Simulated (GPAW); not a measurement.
DyN, 2 atoms in the cell. It takes space group Fm-3m (No. 225, cubic). The conventional cell has a = 4.905 Å, b = 4.905 Å, c = 4.905 Å, α = 90.00°, β = 90.00°, γ = 90.00°. Dy (site symmetry m-3m) has 6 N at 2.45 Å as nearest neighbours. Around N (site symmetry m-3m) lie 6 Dy at 2.45 Å. 

```yaml
Program: GPAW 26.7.0
Task: single point
Functional: PBE
Potentials_or_basis: GPAW PAW data sets (gpaw-data 1.2.1)
Cutoff: 800 eV
Basis: pw
k_mesh: 9 × 9 × 9
Occupations: gaussian, width 0.025 eV
Spin: collinear spin, ferromagnetic start
Starting_moments: "[5.0, 0.0] μB"
Maxiter: 150
```

Potentials or basis: GPAW PAW data sets (gpaw-data 1.2.1), pw.

Run with:

```sh
$ OMP_NUM_THREADS=1 python run.py
```

Hardware: 1 thread of Arm Neoverse V1, with other jobs on the host.

Problem. Estimate the wall time of this run.

Solution. Wall time 95 s on 1 thread of Arm Neoverse V1 (shared host), peak memory 0.23 GiB. Counts: scf iterations 15, plane waves 1536, bands 26, k points 35.
